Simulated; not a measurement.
**AlP: further runs on the relaxed cell, part 1 of 3**

The task, for AlP: see whether it has a gap, which orbitals make up the states near it and how charge is shared and relax it again with other functionals.

The COD entry's cell or inner coordinates are ideal or old and differ from later refinements, so a difference from it is no clean test against experiment.

Method: DFT PBE, scalar-relativistic, plane waves, PAW, unless a step's input says otherwise.

**The experiment to reproduce.**

A printed reference work, data compilation reports, for a bulk crystal of AlP at 4.2 K: band gap 2.505 eV (indirect).

A printed reference work, textbook reports, for a bulk crystal of AlP at 298 K: lattice constant a 5.4635 ± 0.0004 Å.

The results are compared with them further down.

## (1) The system as given

It takes space group F-43m (No. 216, cubic). Conventional cell: a = 5.507 Å, b = 5.507 Å, c = 5.507 Å, α = 90.00°, β = 90.00°, γ = 90.00°. Al (site symmetry -43m) has 4 P at 2.38 Å as nearest neighbours. Around P (site symmetry -43m) lie 4 Al at 2.38 Å.

Coordinates:

```cif
data_structure
_symmetry_space_group_name_H-M 'F-43m'
_symmetry_Int_Tables_number 216
_cell_length_a 5.5068
_cell_length_b 5.5068
_cell_length_c 5.5068
_cell_angle_alpha 90.000
_cell_angle_beta 90.000
_cell_angle_gamma 90.000
_cell_volume 166.99
loop_
_atom_site_label
_atom_site_type_symbol
_atom_site_symmetry_multiplicity
_atom_site_Wyckoff_symbol
_atom_site_fract_x
_atom_site_fract_y
_atom_site_fract_z
_atom_site_occupancy
Al1 Al 4 a 0.00000 0.00000 0.00000 1
P1 P 4 d 0.25000 0.25000 0.75000 1
```

This cell was relaxed beforehand with the same method: volume 20.87 Å³/atom, gap on the mesh 1.63 eV.

## (2) Static run: bands, density of states and charges

File input.yaml:

```yaml
crystal:
  lattice:
    - [0.0, 2.7534005752, 2.7534005752]
    - [2.7534005752, 0.0, 2.7534005752]
    - [2.7534005752, 2.7534005752, 0.0]
  atoms:
    - { symbol: Al, position: [0.0, 0.0, 0.0] }
    - { symbol: P, position: [0.25, 0.25, 0.25] }
basis:
  ecutwfc: 420
kpoints:
  mp_grid: { grid: [8, 8, 8] }
  band_path:
    path:
      - [[0.0, 0.0, 0.0], [-0.5, -0.5, 0.0], [-0.375, -0.375, 0.25]]
      - [[-0.375, 0.0, 0.375], [0.0, 0.0, 0.0], [0.0, 0.0, 0.5], [-0.5, -0.25, 0.25], [-0.5, -0.5, 0.0]]
    npoints: 14
hamiltonian:
  xc: pbe
scf:
  occupations: { method: gaussian, width: 0.02 }
  n_extra_bands: 6
output:
  forces: true
  stress: true
  eigenvalues: true
  populations: true
  dos: { projected: true, de: 0.02, nscf_kmesh: { grid: [12, 12, 12] } }
  bader: true
```

Started as:

```sh
> dft run input.yaml --threads 1 --pin off --max-ram 2560MiB --backend cpu --events-out ev --progress --plain --runs-dir out
```

The log of the run, shortened:

```text
Warning: RAYON_NUM_THREADS=1 ignored (pool sized by the plan → 1); use --threads N
scf.n_extra_bands = 6 over 4 filled bands (N_el = 8.0): the run solves 10 bands
[...]
Pseudopotentials: kind: paw
Pseudopotential: Al, paw, valence charge 3, recommended cutoff 420 eV (normal), Al.paw
Pseudopotential: P, paw, valence charge 5, recommended cutoff 420 eV (normal), P.paw
Functional definition: PBE
[...]
Crystal: 2 atoms, lattice volume = 41.748 Å³
Basis set: ecut = 420 eV, 869 PW (Γ), exchange–correlation on 54×54×54 points (8 copies of the dense FFT grid, shifted against one another)
Bands: 10, of which v1, the nominal top of the filled ones, is band 4 counted from 1 (3 counted from 0)
Symmetry: 24 space group operations
[...]
  atom   1  Al     0.00000000    -0.00000000     0.00000000
  atom   2  P     -0.00000000     0.00000000    -0.00000000
[...]
--- Stress (GPa, compression-positive) ---
        0.043834      -0.000000       0.000000
        0.000000       0.043834       0.000000
       -0.000000       0.000000       0.043834
  P = ⅓ Tr σ = 0.0438 GPa (0.438 kbar)
--- Band table (eV; the first three rows and the last of 29) ---
  k-point 0: bands = ["-6.5537", "4.8011", "4.8011", "4.8011", "7.8908", "9.3284", "9.3284", "9.3284", "13.5641", "13.5641"]
[...]
--- Löwdin populations: 2 sites ---
  site symbol       q [e]
     0     Al      2.6040
     1      P      5.3371
  spilling = 0.007372 (of n_electrons = 8.000000)
--- Bader charges: 2 sites ---
  site symbol  charge [e]  shift [e]
     0     Al      2.0862     0.0006
     1      P     -2.0862     0.0006
  estimated error of the sums over rays = 4.6e-4 e
```

It took 23 s on 1 thread of an Arm CPU, shared host; peak memory 0.28 GiB.

Per atom:

```csv
atom,Löwdin electrons,Bader charge (e),Bader volume (Å³)
Al1,2.60,+2.09,7.0
P2,5.34,-2.09,34.7
```

bands.tsv at the labelled points (eV, zero at the valence-band top; the bands nearest the gap):

```
point  band 2  band 3  band 4  band 5  band 6  band 7  band 8
    Γ    0.00    0.00    0.00    3.09    4.53    4.53    4.53
    X   -5.22   -2.05   -2.05    1.63    2.48   10.84   10.84
    U   -4.95   -3.31   -1.69    2.46    5.07    8.35    8.59
    K   -4.95   -3.31   -1.69    2.46    5.07    8.35    8.59
    Γ    0.00    0.00    0.00    3.09    4.53    4.53    4.53
    L   -5.41   -0.75   -0.75    2.72    4.81    4.81    8.20
    W   -4.85   -3.07   -2.72    4.32    5.81    6.12    6.29
    X   -5.22   -2.05   -2.05    1.63    2.48   10.84   10.84
```

Highest filled and lowest empty level along the path:

```
distance (1/Å)  highest filled (eV)  lowest empty (eV)
          0.00                 0.00               3.09
          0.33                -0.57               3.78
          0.65                -1.45               2.58
          0.98                -1.98               1.75
          1.20                -2.04               1.68
          1.31                -1.98               1.93
          1.43                -1.86               2.18
          1.54                -1.69               2.46
          1.80                -1.15               3.25
          2.15                -0.41               4.20
          2.50                -0.05               3.80
          2.83                -0.01               3.19
          3.11                -0.26               3.47
          3.39                -0.58               2.99
          3.67                -0.74               2.73
          3.92                -0.88               3.21
          4.15                -1.44               3.92
          4.38                -2.28               4.16
          4.59                -2.72               4.24
          4.75                -2.56               3.23
          4.92                -2.28               2.20
          5.08                -2.06               1.66
```

Counts of states by energy window (eV from the valence-band top), total and by projection:

| from | to | total | Al 3s | Al 3p | P 3s | P 3p |
| --- | --- | --- | --- | --- | --- | --- |
| -8 | -7 | 0.00 | 0.00 | 0.00 | 0.00 | 0.00 |
| -7 | -6 | 0.00 | 0.00 | 0.00 | 0.00 | 0.00 |
| -6 | -5 | 0.28 | 0.08 | 0.04 | 0.00 | 0.16 |
| -5 | -4 | 1.22 | 0.36 | 0.12 | 0.06 | 0.68 |
| -4 | -3 | 0.58 | 0.06 | 0.13 | 0.04 | 0.35 |
| -3 | -2 | 1.28 | 0.07 | 0.36 | 0.03 | 0.82 |
| -2 | -1 | 1.74 | 0.04 | 0.43 | 0.02 | 1.23 |
| -1 | 0 | 0.89 | 0.01 | 0.15 | 0.00 | 0.71 |
| 0 | 1 | 0.00 | 0.00 | 0.00 | 0.00 | 0.00 |
| 1 | 2 | 0.03 | 0.00 | 0.02 | 0.01 | 0.00 |
| 2 | 3 | 0.45 | 0.06 | 0.20 | 0.06 | 0.06 |
| 3 | 4 | 1.67 | 0.35 | 0.57 | 0.18 | 0.30 |
| 4 | 5 | 1.37 | 0.17 | 0.55 | 0.09 | 0.23 |
| 5 | 6 | 1.50 | 0.11 | 0.67 | 0.06 | 0.26 |
| 6 | 7 | 1.21 | 0.10 | 0.46 | 0.06 | 0.22 |

A further 2 or so states lie below the table's range.

## (3) Relaxing with PBEsol

File input.yaml:

```yaml
crystal:
  lattice:
    - [0.0, 2.7534005752, 2.7534005752]
    - [2.7534005752, 0.0, 2.7534005752]
    - [2.7534005752, 2.7534005752, 0.0]
  atoms:
    - { symbol: Al, position: [0.0, 0.0, 0.0] }
    - { symbol: P, position: [0.25, 0.25, 0.25] }
basis:
  ecutwfc: 420
kpoints:
  mp_grid: { grid: [8, 8, 8] }
hamiltonian:
  xc: pbesol
scf:
  occupations: { method: gaussian, width: 0.02 }
output:
  forces: true
  stress: true
  eigenvalues: true
relax:
  adjacent_minimum: "off"
  f_tol: 0.005
  max_steps: 50
  cell: { stress_tol: 0.05 }
```

Started as:

```sh
> dft run input.yaml --threads 1 --pin off --max-ram 2560MiB --backend cpu --events-out ev --progress --plain --runs-dir out
```

The log of the run:

```text
Warning: RAYON_NUM_THREADS=1 ignored (pool sized by the plan → 1); use --threads N
Engine: dft, aarch64-unknown-linux-gnu
Pseudopotentials: kind: paw
Pseudopotential: Al, paw, valence charge 3, recommended cutoff 420 eV (normal), Al.paw
Pseudopotential: P, paw, valence charge 5, recommended cutoff 420 eV (normal), P.paw
Functional definition: PBEsol
  exchange = pbesol_x
  correlation = pbesol_c
Crystal: 2 atoms, lattice volume = 41.748 Å³
Basis set: ecut = 420 eV, 869 PW (Γ), exchange–correlation on 54×54×54 points (8 copies of the dense FFT grid, shifted against one another)
Bands: 8, of which v1, the nominal top of the filled ones, is band 4 counted from 1 (3 counted from 0)
Symmetry: 24 space group operations
Space group: F-43m (ITA 216), of the structure as read, at distance tolerance 3.5e-5 Å
k-points: 29 of 512 (time reversal used)
Non-local potential: Al, projectors of the file, l = 0: 2, l = 1: 2, l = 2: 1
Non-local potential: P, projectors of the file, l = 0: 2, l = 1: 2, l = 2: 2
PAW form: soft (Blöchl's): semilocal exchange-correlation on the pseudo side does not see the compensation charge
PAW frozen core: Al, regenerated for the run's functional, and the local potential with it (the file was generated under x = pbe(κ = 0.804, μ = 0.2195149727645171), c = pbe(β = 0.06672455060314922))
PAW frozen core: P, regenerated for the run's functional, and the local potential with it (the file was generated under x = pbe(κ = 0.804, μ = 0.2195149727645171), c = pbe(β = 0.06672455060314922))
PAW one-centre angular grid: Al, 110 points (default); XC on 64 Gauss nodes
PAW one-centre angular grid: P, 110 points (default); XC on 64 Gauss nodes
Initial density: superposition of atomic densities (neutral atoms: chi_scale 0, normalization atom), corrected by the library's trained network
Initial wavefunctions: pseudopotential atomic-orbital guess
Functional: x = pbesol(κ = 0.804, μ = 0.12345679012345678), c = pbesol(β = 0.046)
SCF iter   1: F=—  HF=-1265.732897 eV  |F-HF|=—  |Δ(HF+E_count)|=         —  Δρ=3.65e-3  dr2=1.01e-2  ethr=1.77e-3  ⟨swp⟩=6.3  Hψ=2223  notcnv=0
preconditioner: auto → none  [insulator: Δε(μ)=1.431 eV  Ē_g=9.768 eV  σ=0.020 eV  W_gap=1.00  n_scr=8 (ndim 8)  ℏωp=16.3 eV  f_vac=0.000  D(μ)=0.00/eV (n_scr^D=0)  ε∞_Penn≈3.8]
SCF iter   2: F=—  HF=-1265.730165 eV  |F-HF|=—  |Δ(HF+E_count)|=   2.73e-3  Δρ=1.07e-3  dr2=4.95e-4  ethr=1.26e-4  ⟨swp⟩=2.9  Hψ=670  notcnv=0
SCF iter   3: F=—  HF=-1265.730170 eV  |F-HF|=—  |Δ(HF+E_count)|=   4.42e-6  Δρ=4.04e-4  dr2=6.82e-5  ethr=6.19e-6  ⟨swp⟩=2.2  Hψ=310  notcnv=0
SCF iter   4: F=—  HF=-1265.730168 eV  |F-HF|=—  |Δ(HF+E_count)|=   1.43e-6  Δρ=5.92e-5  dr2=8.67e-7  ethr=8.52e-7  ⟨swp⟩=2.2  Hψ=334  notcnv=0
iter 5 did not close the SCF: its close was put off for the readings that it lacked (scf_convergence_deferred on its scf_iter line)
SCF iter   5: F=-1265.730169 eV  HF=-1265.730169 eV  |F-HF|=1.95e-9  |Δ(HF+E_count)|=   5.53e-7  Δρ=3.32e-6  dr2=4.06e-9  ethr=1.08e-8  ⟨swp⟩=2.6  Hψ=349  notcnv=0
SCF iter   6: F=-1265.730169 eV  HF=-1265.730169 eV  |F-HF|=3.48e-11  |Δ(HF+E_count)|=   3.74e-9  Δρ=4.89e-7  dr2=1.10e-10  ethr=5.08e-11  ⟨swp⟩=3.4  Hψ=1277  notcnv=0
SCF 1 converged in 6 iterations: F = -1265.730169 eV  dr2 = 1.10e-10
relax step   1: F+E_penalty+E_count = -1265.73016864 eV  Δ(F+E_penalty+E_count) = +0.000e0 eV  max|allowed force component| = 1.943e-16 eV/Å  Δτ_max = 0.0000 Å  P = -1.655 GPa  Ω = 41.748 Å³  (6 SCF iters, dr2 threshold 1.00e-7 eV, accepted)
Crystal: 2 atoms, lattice volume = 41.119 Å³
Basis set: ecut = 420 eV, 821 PW (Γ), exchange–correlation on 54×54×54 points (8 copies of the dense FFT grid, shifted against one another)
Initial density: handed on by an earlier stage of this run
Initial wavefunctions: those handed on with the density
iter 1 solved again at ethr=5.68e-6 eV; its pass at ethr=3.10e-3 eV (dr2=4.54e-4 eV) is discarded
SCF iter   1: F=—  HF=-1265.734527 eV  |F-HF|=—  |Δ(HF+E_count)|=         —  Δρ=8.22e-4  dr2=4.60e-4  ethr=5.68e-6  ⟨swp⟩=2.2  Hψ=2313  notcnv=0
preconditioner: auto → none  [insulator: Δε(μ)=1.474 eV  Ē_g=9.871 eV  σ=0.020 eV  W_gap=1.00  n_scr=8 (ndim 8)  ℏωp=16.4 eV  f_vac=0.000  D(μ)=0.00/eV (n_scr^D=0)  ε∞_Penn≈3.8]
SCF iter   2: F=—  HF=-1265.734374 eV  |F-HF|=—  |Δ(HF+E_count)|=   1.53e-4  Δρ=2.87e-4  dr2=3.70e-5  ethr=5.68e-6  ⟨swp⟩=2.2  Hψ=350  notcnv=0
SCF iter   3: F=—  HF=-1265.734351 eV  |F-HF|=—  |Δ(HF+E_count)|=   2.39e-5  Δρ=7.68e-5  dr2=3.14e-6  ethr=4.62e-7  ⟨swp⟩=2.0  Hψ=315  notcnv=0
SCF iter   4: F=-1265.734350 eV  HF=-1265.734350 eV  |F-HF|=1.31e-8  |Δ(HF+E_count)|=   5.39e-7  Δρ=1.64e-5  dr2=8.05e-8  ethr=2.50e-9  ⟨swp⟩=4.9  Hψ=1461  notcnv=0
SCF 2 converged in 4 iterations: F = -1265.734350 eV  dr2 = 8.05e-8
relax step   2: F+E_penalty+E_count = -1265.73435003 eV  Δ(F+E_penalty+E_count) = -4.181e-3 eV  max|allowed force component| = 6.014e-17 eV/Å  Δτ_max = 0.0000 Å  P = -0.395 GPa  Ω = 41.119 Å³  energy of the carried Pulay correction = +1.245e-4 eV  (4 SCF iters, dr2 threshold 2.00e-7 eV, accepted)
Crystal: 2 atoms, lattice volume = 40.926 Å³
iter 1 solved again at ethr=5.62e-7 eV; its pass at ethr=3.10e-3 eV (dr2=4.49e-5 eV) is discarded
SCF iter   1: F=—  HF=-1265.734649 eV  |F-HF|=—  |Δ(HF+E_count)|=         —  Δρ=2.58e-4  dr2=4.54e-5  ethr=5.62e-7  ⟨swp⟩=2.2  Hψ=2212  notcnv=0
preconditioner: auto → none  [insulator: Δε(μ)=1.456 eV  Ē_g=9.891 eV  σ=0.020 eV  W_gap=1.00  n_scr=8 (ndim 8)  ℏωp=16.4 eV  f_vac=0.000  D(μ)=0.00/eV (n_scr^D=0)  ε∞_Penn≈3.8]
SCF iter   2: F=—  HF=-1265.734623 eV  |F-HF|=—  |Δ(HF+E_count)|=   2.63e-5  Δρ=9.31e-5  dr2=3.81e-6  ethr=5.62e-7  ⟨swp⟩=2.2  Hψ=351  notcnv=0
SCF iter   3: F=—  HF=-1265.734622 eV  |F-HF|=—  |Δ(HF+E_count)|=   1.02e-6  Δρ=2.54e-5  dr2=3.38e-7  ethr=4.76e-8  ⟨swp⟩=2.1  Hψ=317  notcnv=0
SCF iter   4: F=-1265.734622 eV  HF=-1265.734622 eV  |F-HF|=2.22e-9  |Δ(HF+E_count)|=   3.77e-8  Δρ=5.37e-6  dr2=8.37e-9  ethr=2.50e-9  ⟨swp⟩=6.1  Hψ=1251  notcnv=0
SCF 3 converged in 4 iterations: F = -1265.734622 eV  dr2 = 8.37e-9
relax step   3: F+E_penalty+E_count = -1265.73462157 eV  Δ(F+E_penalty+E_count) = -2.715e-4 eV  max|allowed force component| = 6.939e-17 eV/Å  Δτ_max = 0.0000 Å  P = +0.012 GPa  Ω = 40.926 Å³  energy of the carried Pulay correction = +1.632e-4 eV  (4 SCF iters, dr2 threshold 2.00e-7 eV, accepted)
Initial wavefunctions: pseudopotential atomic-orbital guess (no wavefunctions were taken with the density)
iter 1 solved again at ethr=1.26e-7 eV; its pass at ethr=3.10e-3 eV (dr2=1.01e-5 eV) is discarded
SCF iter   1: F=—  HF=-1265.734485 eV  |F-HF|=—  |Δ(HF+E_count)|=         —  Δρ=1.50e-5  dr2=1.66e-8  ethr=1.26e-7  ⟨swp⟩=3.2  Hψ=3000  notcnv=0
preconditioner: auto → none  [insulator: Δε(μ)=1.452 eV  Ē_g=9.889 eV  σ=0.020 eV  W_gap=1.00  n_scr=8 (ndim 8)  ℏωp=16.4 eV  f_vac=0.000  D(μ)=0.00/eV (n_scr^D=0)  ε∞_Penn≈3.8]
SCF iter   2: F=—  HF=-1265.734473 eV  |F-HF|=—  |Δ(HF+E_count)|=   1.22e-5  Δρ=7.43e-6  dr2=4.06e-9  ethr=2.07e-10  ⟨swp⟩=2.4  Hψ=388  notcnv=0
SCF iter   3: F=—  HF=-1265.734473 eV  |F-HF|=—  |Δ(HF+E_count)|=   1.99e-8  Δρ=6.62e-7  dr2=2.01e-10  ethr=5.08e-11  ⟨swp⟩=2.2  Hψ=346  notcnv=0
SCF iter   4: F=—  HF=-1265.734473 eV  |F-HF|=—  |Δ(HF+E_count)|=  4.41e-11  Δρ=2.42e-7  dr2=2.02e-11  ethr=2.51e-12  ⟨swp⟩=2.5  Hψ=338  notcnv=0
SCF iter   5: F=-1265.734473 eV  HF=-1265.734473 eV  |F-HF|=6.82e-13  |Δ(HF+E_count)|=  4.09e-12  Δρ=6.55e-8  dr2=2.50e-12  ethr=1.00e-12  ⟨swp⟩=6.7  Hψ=1165  notcnv=0
SCF 4 converged in 5 iterations: F = -1265.734473 eV  dr2 = 2.50e-12
relax step   4: F+E_penalty+E_count = -1265.73447326 eV  Δ(F+E_penalty+E_count) = +1.483e-4 eV  max|allowed force component| = 5.551e-17 eV/Å  Δτ_max = 0.0000 Å  P = +0.005 GPa  Ω = 40.926 Å³  stress off target by 5.48e-3 GPa  SCF on the basis re-selected at this cell (its energy is not comparable with the rows above)  (5 SCF iters)
basis re-selected at this cell: Δ(F+E_penalty+E_count) = +1.483e-4 eV, ΔP = -0.007 GPa vs the last step (what re-selecting the basis moved, of the pressure what is left beyond the Pulay correction that the steps carried, after the strain that the cell walked since its last selection, with what the two solves' SCF thresholds leave and, on support functions, any second-order correction that the steps lacked; it is no measure of the basis error at this ecutwfc). This SCF's stress stands 5.48e-3 GPa from its target on what of the cell is left free (relax.cell.stress_tol is 5.00e-2 GPa) and its largest allowed force component is 5.55e-17 eV/Å (relax.f_tol is 5.00e-3 eV/Å): within both
SCF converged after 5 iterations
Free energy (F): -1265.734473 eV
Harris-Foulkes:  -1265.734473 eV  (|F-HF|=6.82e-13)
Internal energy: -1265.734473 eV  (E = F + TS)
E sigma→0 (E₀):  -1265.734473 eV
Fermi energy:    5.663480 eV
--- Per-component energies (eV) ---
  E_band       = 3.907746
  E_kinetic    = 93.501186
  E_local      = -82.479112  (includes V_loc(G=0)·N_el)
  E_nonlocal   = 44.857954
  E_hartree    = 24.694608
  E_xc         = -100.476499
  E_vxc        = -89.931682  (∫ρ·V_xc dr)
  E_paw        = -1009.066876  (= ΣΔE_a)
  E_vpaw       = -11.429828  (= ΣTr[D̂ρ^β])
  E_aug_tail   = 0.000001  (compensation charges beyond the density's cutoff)
  E_ewald      = -236.830970
  E_core_change = 0.065235  (= ΣΔE_core)
  E_smearing   = -0.000000  (= −TS)
  E_closure    = 0.000000  (closes the sum)
  Σ components = -1265.734473   (vs F -1265.734473, Δ=0.00e0)
--- Forces (eV/Å), atoms counted from 1 ---
  atom   1  Al     0.00000000    -0.00000000    -0.00000000
  atom   2  P     -0.00000000     0.00000000     0.00000000
  max |Σ_I F_I| component: 2.78e-17 eV/Å
--- Stress (GPa, compression-positive) ---
        0.005480      -0.000000       0.000000
        0.000000       0.005480       0.000000
       -0.000000       0.000000       0.005480
  P = ⅓ Tr σ = 0.0055 GPa (0.055 kbar)
--- Band table (eV; the first three rows and the last of 29) ---
  k-point 0: bands = ["-6.5520", "4.9373", "4.9373", "4.9373", "8.0865", "9.4336", "9.4336", "9.4336"]
  k-point 1: bands = ["-6.3797", "3.6982", "4.7886", "4.7886", "8.5298", "9.7160", "9.7160", "9.9319"]
  k-point 2: bands = ["-5.8945", "1.7433", "4.4942", "4.4942", "8.1577", "10.0154", "10.0154", "11.7366"]
  k-point 28: bands = ["-4.1573", "0.0156", "1.7392", "2.0971", "9.1504", "10.8075", "10.9635", "11.2075"]
--- Relaxed structure (3 steps of the walk, 3 accepted, 1 SCFs on fresh bases) ---
  F+E_penalty+E_count = -1265.73447326 eV   max|allowed force component| = 5.551e-17 eV/Å   (the final SCF, on the basis selected at the relaxed cell)
  cell:  # Å, volume = 40.9258 Å³
    - [5.09537203289559e-34, 2.735200786643737, 2.735200786643737]
    - [2.735200786643737, 6.662198933010984e-33, 2.735200786643737]
    - [2.735200786643737, 2.735200786643737, 4.8533418613330496e-33]
  atoms:
    - { symbol: Al, position: [-8.247954958721021e-34, 7.373613443662255e-34, 9.880059120164049e-34] }
    - { symbol: P, position: [0.25, 0.25, 0.25] }
```

Wall time 7.1 s (1 thread of an Arm CPU, shared host); peak memory 0.29 GiB.

Step by step:

| step | energy from step 1 (eV/cell) | largest force component (eV/Å) | pressure (GPa) | volume (Å³) |
| --- | --- | --- | --- | --- |
| 1 | 0.0000 | 0.0000 | -1.66 | 41.75 |
| 2 | -0.0042 | 0.0000 | -0.40 | 41.12 |
| 3 | -0.0045 | 0.0000 | 0.01 | 40.93 |
| 4 | -0.0043 | 0.0000 | 0.01 | 40.93 |

Step 1 is the start. Step 4 repeats the geometry before it on a plane-wave basis chosen anew for that cell, so its energy need not be comparable with the rows above.

Lengths and angles in the start's conventional setting:

|  | before | after | change |
| --- | --- | --- | --- |
| a (Å) | 5.507 | 5.470 | -0.7 % |
| b (Å) | 5.507 | 5.470 | -0.7 % |
| c (Å) | 5.507 | 5.470 | -0.7 % |
| volume (Å³/atom) | 20.87 | 20.46 | -2.0 % |
| shortest distance (Å) | 2.385 | 2.369 | -0.7 % |
| space group (0.01 Å) | F-43m | F-43m | same |

Forces and stress were held to the start's 24 operations: a distortion of lower symmetry was not tested.

(Continued in part 2 of 3.)
